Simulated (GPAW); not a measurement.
ZnO (zincite):

```xyz
4
Lattice="3.2493 0.0000 0.0000 -1.6247 2.8140 0.0000 0.0000 0.0000 5.2057" Properties=species:S:1:pos:R:3 pbc="T T T"
Zn    1.6247    0.9380    0.0000
Zn    0.0000    1.8760    2.6029
O     0.0000    1.8760    4.5759
O     1.6247    0.9380    1.9730
```

```yaml
Program: GPAW 26.7.0
Task: relaxation of cell and atoms
Functional: RPBE
Dispersion: D3
Potentials_or_basis: the program's PAW data sets (release 1.2.1) made for this functional
Cutoff: 800 eV
Basis: pw
k_mesh: 6 × 6 × 3
Occupations: fermi-dirac, width 0.05 eV
Spin: no spin polarisation
```

At the start: pressure 7.3 GPa; volume 11.90 Å³/atom.

**Question.** Where does the relaxation end?

**Answer.** Over 7 steps the energy falls by 14.5 meV/atom and the volume is 12.53 Å³/atom (+5.3 %); space group P6_3mc (No. 186, to 0.05 Å).

Step by step:
```
step  energy change (eV)  largest force (eV/Å)  pressure (GPa)  volume (Å³)
   1              0.0000                0.0864            7.33        47.60
   2             -0.0126                0.0618            6.42        47.88
   3             -0.0569                0.0529            0.58        49.89
   4             -0.0575                0.0486            0.15        50.06
   5             -0.0578                0.0354           -0.04        50.13
   6             -0.0580                0.0129           -0.11        50.16
   7             -0.0580                0.0032           -0.05        50.13
```

Final structure:
```
CELL_PARAMETERS angstrom
3.30300 0.00000 0.00000
-1.65150 2.86048 0.00000
0.00000 0.00000 5.30625
ATOMIC_POSITIONS crystal
Zn 0.66667 0.33333 0.99918
Zn 0.33333 0.66667 0.49917
O 0.33333 0.66667 0.87984
O 0.66667 0.33333 0.37984
```

Caveat: the k mesh is coarse; the real-space grid changes only in steps as the cell moves.

Run time: the RPBE+D3 cell relaxation behind this (4 atoms in its input) took 3.1 min on one thread of Arm Neoverse V1. The host was shared with other jobs, which can slow a run.
